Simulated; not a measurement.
**Band structure of MnPd**

```
Mn Pd
1.0
     3.11013    0.00000    0.00000
     0.00000    3.11013    0.00000
     0.00000    0.00000    3.11013
Mn Pd
1 1
Direct
  0.00000 0.00000 0.00000
  0.50000 0.50000 0.50000
```

Atoms are numbered in the order listed.

The conventional cell has a = 3.110 Å, b = 3.110 Å, c = 3.110 Å, α = 90.00°, β = 90.00°, γ = 90.00°. Mn (atom 1) is surrounded by 8 Pd at 2.69 Å. Around Pd (atom 2) lie 8 Mn at 2.69 Å.

Structure from Materials Project entry mp-1902 (possibly hypothetical), not relaxed further.

The magnetic state is the one reached from the start moments; no search over orders was made, so it needn't be the ground state.

Theory: DFT, r2SCAN, all-electron LAPW, scalar-relativistic.

The runs use a Γ-centred 11×11×11 k mesh, Fermi–Dirac smearing of 0.05 eV, basis error target 0.25 meV/atom, spin-polarised from start moments Mn1 4 μB, ending with a cell moment of 4.61 μB.

Points in fractions of the reciprocal vectors of this cell: Γ (0, 0, 0), X (0, 0.5, 0), M (0.5, 0.5, 0), R (0.5, 0.5, 0.5). The path joins them by straight lines in the order Γ–X–M–Γ–R–X–R–M; legs that retrace an earlier one aren't tabulated. Energies are in eV from the Fermi level.

Q: Is there a gap?

A: none: bands cross the Fermi level, a metal.

Q: List the levels between -8 and 6 eV at the symmetry points.

A: 
Γ spin-up: -5.99 (×2), -3.85 (×3), -2.47 (×2), -1.41 (×3)
Γ spin-down: -4.90 (×2), -2.60 (×3), 1.81 (×2), 3.00 (×3)
X spin-up: -5.50, -5.11, -4.47, -4.12, -3.46 (×2), -3.30 (×2), -2.79, -2.56, -1.42, -0.60
X spin-down: -5.38, -4.11, -3.70, -3.19 (×2), -2.27, -0.07, 0.65, 1.53 (×2), 2.52, 3.66
M spin-up: -6.27, -5.86, -4.86 (×2), -2.57, -2.51, -2.38, -1.98, -1.15 (×2), -0.21 (×2), 5.47, 5.98
M spin-down: -5.46, -4.73, -3.58 (×2), -1.35, 0.06 (×2), 0.33, 2.16, 3.04 (×2), 3.34
R spin-up: -4.91 (×3), -4.17 (×3), -2.49 (×2), -1.93 (×2)
R spin-down: -4.63 (×3), -1.29 (×2), -0.62 (×3), 3.38 (×2)

Timing: the run behind this (2 atoms in its input) took 59 s of wall time on one thread (processor not recorded). The command was `dft run input.yaml --threads 1 --pin off --max-ram 3072MiB --backend cpu --events-out ev --progress --plain --runs-dir out`. The program was a development build.
